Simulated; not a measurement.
**Structure optimisation: samarium, Sm-type (9R)**

These are results of DFT, PBE, plane waves (420 eV) with PAW, scalar-relativistic, not measurements.

k-point mesh 10×10×10, Fermi-Dirac smearing 0.05 eV, starting moments 5.00 ×3 μB. Cell and atoms relax.

Starting structure:

```yaml
crystal:
  lattice:
    - [1.8104369843, 1.0452562802, 8.7497283446]
    - [-1.8104369843, 1.0452562802, 8.7497283446]
    - [0.0, -2.0905125605, 8.7497283446]
  atoms:
    - { symbol: Sm, position: [1.0, 0.0, 0.0], spin: 5.0 }
    - { symbol: Sm, position: [0.22222, 0.22222, 0.22222], spin: 5.0 }
    - { symbol: Sm, position: [0.77778, 0.77778, 0.77778], spin: 5.0 }
hamiltonian:
  xc: pbe
  pseudopotentials:
    kind: paw
    paw:
      Sm: "pseudopotentials/Sm.paw"
basis:
  ecutwfc: 420
  fft_grid_basis: typed
kpoints:
  mp_grid: { grid: [10, 10, 10], shift: [0, 0, 0] }
magnetization:
  spin_polarized: true
scf:
  occupations: { method: fermi_dirac, width: 0.05 }
relax:
  max_steps: 60
  f_tol: 0.01
  cell: {}
```

Task: What cell does the relaxation end in?

Result: R-3m (spin ignored) with a = 3.819 Å, c = 27.764 Å (c/a = 7.270); 38.97 Å³ per atom against 33.12 at the start (17.7 %).

Task: How much energy does the relaxation gain?

Result: 55.6 meV per atom.

Task: Which magnetic state does it end in?

Result: ferromagnetic, net 6.57 μB per atom; moments 6.16, 6.15 ×2 μB.

Real samarium is trivalent; semilocal functionals lean to a larger, divalent-like cell.

The f occupation was not exhaustively searched.

Cost: the PBE relaxation behind this (3 atoms in its input) took 99 s (wall time) on 4 threads (processor not recorded). The program was a development build.
